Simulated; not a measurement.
Ta2Se:

```
Ta Se
1.0
     3.37500    0.00000    0.00000
     0.00000    3.37500    0.00000
     0.00000    0.00000    9.83200
Ta Se
4 2
Direct
  0.00000 0.50000 0.92240
  0.50000 0.00000 0.07760
  0.00000 0.50000 0.24470
  0.50000 0.00000 0.75530
  0.00000 0.50000 0.63350
  0.50000 0.00000 0.36650
```

| Quantity | Value |
| --- | --- |
| Program | unnamed code |
| Task | single point |
| Functional | PBE |
| Potentials or basis | built-in PAW |
| Cutoff | 420 eV (not typed: the program's choice for these potentials) |
| k mesh | 8 × 8 × 3 |
| Occupations | fermi-dirac, width 0.05 eV |
| Spin | no spin polarisation |

On this cell: pressure 3.1 GPa; largest force 0.118 eV/Å; band gap on the k mesh none (metal or under the smearing width).

The same run follows on a disturbed copy (atoms moved at random, drawn with an rms of 0.05 Å):

```xyz
6
Lattice="3.3750 0.0000 0.0000 0.0000 3.3750 0.0000 0.0000 0.0000 9.8320" Properties=species:S:1:pos:R:3 pbc="T T T"
Ta    0.0382    1.7042    9.0593
Ta    1.7017    0.0010    0.7600
Ta   -0.0334    1.6914    2.3902
Ta    1.6626    0.0277    7.4596
Se    0.0266    1.6303    6.2566
Se    1.6686   -0.0347    3.6452
```

Q: What changes?

A: The energy (extrapolated to zero smearing) moves by +9.7 meV/atom; pressure 3.6 GPa; largest force 0.657 eV/Å; band gap on the k mesh none (metal or under the smearing width).

Forces in eV/Å, atoms in the order of the input:
```
Ta  -0.307 -0.160  0.538
Ta   0.027  0.052  0.043
Ta   0.117 -0.136  0.200
Ta   0.424 -0.461 -0.197
Se  -0.265  0.531 -0.270
Se   0.004  0.175 -0.314
```

Stress tensor (GPa, compression positive):
```
 3.42 -0.27  0.47
-0.27  3.37 -0.37
 0.47 -0.37  4.09
```

Of two timed runs behind this (PBE single point; inputs of 6 atoms), the shorter took 6.2 s of wall time and the longer 26 s, on 2 threads of Intel Xeon at 2.7 GHz. Launch command: `dft run input.yaml --threads 2 --pin off --max-ram 5120MiB --backend cpu --events-out ev --progress --plain --runs-dir out`. The hosts were shared, so the times are rough. The program was a development build.
